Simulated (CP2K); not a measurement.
# NiTe2 (Melonite) under changes of volume

One of the cells (22.795 Å³/atom); the others are scaled copies at fixed shape and fractional positions:

```xyz
3
Lattice="3.8610 0.0000 0.0000 -1.9305 3.3437 0.0000 0.0000 0.0000 5.2970" Properties=species:S:1:pos:R:3 pbc="T T T"
Te    1.9305    1.1146    3.9727
Te    0.0000    2.2291    1.3242
Ni    0.0000    0.0000    0.0000
```

```yaml
Program: CP2K 2026.2
Functional: PBEsol
Potentials_or_basis: POTENTIAL_UZH Te GTH-PBE-q6; GTH_POTENTIALS Ni GTH-PBE-q18; TZVP-MOLOPT-PBE-GTH, TZVP-MOLOPT-SR-GTH basis
Density_cutoff: 8163 eV
k_mesh: 8 × 8 × 5
Occupations: fermi-dirac, width 0.05 eV
Spin: collinear spin, ferromagnetic start
Starting_moments: "[0.0, 0.0, 1.0] μB"
```

| volume (Å³/atom) | energy over the lowest point (meV/atom) | pressure (GPa) | largest force (eV/Å) |
| --- | --- | --- | --- |
| 21.427 | 22.73 | 6.0 | 0.539 |
| 21.883 | 9.22 | 3.7 | 0.361 |
| 22.339 | ? | ? | ? |
| 22.795 | 0.00 | -0.2 | 0.046 |
| 23.251 | 3.00 | -1.8 | 0.094 |
| 23.707 | 10.34 | -3.3 | 0.223 |
| 24.163 | 21.53 | -4.6 | 0.341 |

**Question.** What does the run at 22.339 Å³/atom give?

**Answer.** Energy over the lowest point 1.87 meV/atom; pressure 1.6 GPa; largest force 0.197 eV/Å.

Worked out: A Birch-Murnaghan fit of order 3 (a polynomial in V^(-2/3)) to the other rows has its minimum at 22.73 Å³/atom with B0 = V·E''(V) = 87 GPa and B' = 4.8 at fixed shape and positions, which overstates the stiffness. It gives 1.87 meV/atom at 22.339 Å³/atom, against the run's 1.87, and -dE/dV = 1.6 GPa, against 1.6.

Energies are extrapolated to zero smearing.

Caveats: with these potentials and basis sets, volumes of gold and of layered tellurides can stand 1.5 % and more from those of plane-wave programs; the potentials were made for another functional, which shifts forces and pressure; the basis of atomic orbitals isn't converged, which shifts pressures, moduli and gaps.

Run times: 7 timed runs behind this (PBEsol single point; inputs of 3 atoms) took 29 to 54 s of wall time each (median 30 s), on one thread of Arm Neoverse V2. Launch command: `OMP_NUM_THREADS=1 cp2k.psmp -i nite2_eos.inp -o nite2_eos.out`. The hosts were shared with other jobs.
